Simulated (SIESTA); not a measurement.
Runs of SIESTA 5.4.2 on Ag2Pt3. The cell holds a slab with vacuum, 5 atoms: a = 2.783 Å, b = 2.783 Å, c = 24.590 Å, α = 90.00°, β = 90.00°, γ = 120.00°. 

```csv
task,level,potentials or basis,spin,cell,k mesh,density-matrix tolerance,hamiltonian tolerance,split norm,optimiser,force tolerance,grid cutoff,energy shift,other keys,gap on the mesh (eV),largest force (eV/Å),work function (eV)
electrostatic potential,optB88-vdW,"PseudoDojo 0.4 standard (PBE files, fully relativistic), DZ (energy shift 0.003 Ry; two zetas on semicore shells)","non-collinear, random start, SOC",as given,8 × 8 × 1,-,-,-,-,-,800 Ry,0.003 Ry,-,none,0.18,(b)
single point,vdW-DF,"PseudoDojo 0.5 standard (PBE files), TZP (energy shift 0.0005 Ry; radii capped at 9.5 bohr)",off,as given,11 × 11 × 1,0.0001,0.1 eV,0.05,-,-,800 Ry,0.0005 Ry,dm_tol = 0.0001; h_tol = 0.1; splitnorm = 0.05; shift = 0.0005,none,(a),-
single point,PBE,"PseudoDojo 0.4 standard (PBE files), DZP (energy shift 0.003 Ry; two zetas on semicore shells)",off,as given,11 × 11 × 1,-,-,-,-,-,800 Ry,0.003 Ry,-,none,0.09,6.05
relaxation of the atoms,PW86PBE,"PseudoDojo 0.4 standard (PBE files), DZDP (energy shift 0.003 Ry; two zetas on semicore shells)",off,atoms relaxed,11 × 11 × 1,-,-,-,CG,0.04 eV/Å,350 Ry,0.003 Ry,mix = density; mixer = Broyden; weight = 0.05; history = 5; mesh = 350,none,0.35,-
```

Alike in all rows: smearing fermi-dirac 0.05 eV.

Question: Estimate the missing entries.

Answer: (a) 0.39; (b) 6.19.

Caveats: the basis of atomic orbitals isn't converged, which shifts pressures, moduli and gaps; the potentials were made for another functional, which shifts forces and pressure (some runs); the basis has no polarisation orbitals (some runs).

A k mesh can miss the band edges, and rows without SOC leave out spin-orbit coupling on Ag, Pt.

A gap of «none» marks a metal or a gap under the smearing width.

Timing: 4 timed runs behind this (inputs of 5 atoms) took 2.4 to 28 min of wall time each, on one thread of Arm Neoverse V1. Of these: PBE single point, 2.4 min; vdW-DF single point, 11 min; PW86PBE relaxation, 28 min. Launch command of the longest: `siesta < Ag2Pt3.fdf > Ag2Pt3.out 2>&1`. This isn't a like-for-like benchmark. The hosts were shared, so the times are rough.
